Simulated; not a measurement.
# ScPt3, a database entry at a rescaled volume

```yaml
crystal:
  lattice:
    - [3.98622, 0.00000, 0.00000]
    - [0.00000, 3.98622, 0.00000]
    - [0.00000, 0.00000, 3.98622]
  atoms:
    - { symbol: Sc, position: [0.00000, 0.00000, 0.00000] }
    - { symbol: Pt, position: [0.00000, 0.50000, 0.50000] }
    - { symbol: Pt, position: [0.50000, 0.00000, 0.50000] }
    - { symbol: Pt, position: [0.50000, 0.50000, 0.00000] }
```

The numbers come from plane-wave PAW DFT: PBE, no spin polarisation, 420 eV, 9×9×9 Γ-centred k points, gaussian occupations (width 0.1552 eV). Nothing was relaxed.

(1) What do density and ELF say about some of the short contacts?

(2) Is the cell too large or too small?

(3) Give the Bader charges.

(4) What is the formation energy?

(5) Are the atoms at rest?

(6) What happens at the Fermi level?

Origin: a database entry at a rescaled volume. Caveats: wide smearing.

## Answers

(1) Sc–Pt at 2.82 Å: least valence density 0.23 e/Å³ and ELF 0.15 there. Pt–Pt at 2.82 Å: least valence density 0.36 e/Å³ and ELF 0.31 there. Both are smooth PAW fields, read partly inside the augmentation spheres.

(2) The pressure is 3.1 GPa (compression positive), so with the atoms held at these fractions the cell would first expand.

(3) Bader charges in e: Sc +1.64, Pt -0.55. In the mean Sc gives up most and Pt takes most.

(4) -1.04 eV an atom against the elements' usual phases (free molecules for gases, crystals otherwise, with no correction for O₂ or N₂), so it is bound against them; other compounds may still compete. Relaxing would lower it.

(5) The forces vanish by the symmetry of the sites.

(6) It is a metal, with about 2.8 states/eV a cell as the mean within 0.25 eV of the Fermi level, mostly Pt d (81 %).

Time and hardware: the run behind this (4 atoms in its input) took 24 s (wall time) on one thread of Arm Neoverse V2, with a peak memory of 0.43 GiB. Command: `dft run input.yaml --threads 1 --pin off --max-ram 2560MiB --backend cpu --events-out ev --progress --plain --runs-dir out`. The host was shared, so the time is rough. The program was a development build.
